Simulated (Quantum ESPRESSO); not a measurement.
# TbC2 under changes of volume

One of the cells (13.992 Å³/atom); the others are scaled copies at fixed shape and fractional positions:

```
Tb C
1.0
    -1.83900    1.83900    3.10300
     1.83900   -1.83900    3.10300
     1.83900    1.83900   -3.10300
Tb C
1 2
Direct
  0.00000 0.00000 0.00000
  0.60400 0.60400 0.00000
  0.39600 0.39600 0.00000
```

| Item | Value |
| --- | --- |
| Program | Quantum ESPRESSO 7.5 |
| Functional | PBEsol |
| Potentials or basis | SSSP 1.3 efficiency PBE |
| Cutoff | 748 eV |
| Density cutoff | 5987 eV |
| k mesh | 10 × 10 × 10 |
| Occupations | fermi-dirac, width 0.05 eV |
| Spin | collinear spin, ferromagnetic start |
| Starting moments | [6.0, 0.0, 0.0] μB |

| volume (Å³/atom) | energy over the lowest point (meV/atom) | pressure (GPa) | moment (μB per cell) | largest force (eV/Å) |
| --- | --- | --- | --- | --- |
| 13.153 | 7.91 | 5.6 | 5.74 | 2.479 |
| 13.432 | 1.20 | 2.2 | 5.74 | 1.890 |
| 13.712 | 0.00 | -0.8 | 5.73 | 1.336 |
| 13.992 | ? | ? | ? | ? |
| 14.272 | 11.98 | -5.9 | 5.72 | 0.325 |
| 14.552 | 24.22 | -8.1 | 5.71 | 0.137 |
| 14.832 | 40.07 | -10.1 | 5.70 | 0.572 |

**Question.** What does the run at 13.992 Å³/atom give?

**Answer.** Energy over the lowest point 3.76 meV/atom; pressure -3.5 GPa; moment 5.72 μB per cell; largest force 0.815 eV/Å.

Worked out: A Birch-Murnaghan fit of order 3 (a polynomial in V^(-2/3)) to the other rows has its minimum at 13.64 Å³/atom with B0 = V·E''(V) = 142 GPa and B' = 4.2 at fixed shape and positions, which overstates the stiffness. It gives 3.76 meV/atom at 13.992 Å³/atom, against the run's 3.76, and -dE/dV = -3.5 GPa, against -3.5. A straight line through the other rows of the moment, of slope -0.0242 μB per Å³/atom, gives 5.72 μB, against the run's 5.72.

Energies are extrapolated to zero smearing.

Caveats: the potentials were made for another functional, which shifts forces and pressure; the magnetic or orbital state may not be the lowest; without U or exact exchange the f levels are misplaced, which can close gaps and shift moments and volumes.

Run times: 7 timed runs behind this (PBEsol single point; inputs of 3 atoms) took 2.4 to 3.6 min of wall time each (median 2.9 min), on 2 MPI ranks of Arm Neoverse V2. Launch command: `OMP_NUM_THREADS=1 mpirun -n 2 pw.x -nk 2 -in pw.in > pw.out`. The hosts were shared with other jobs.
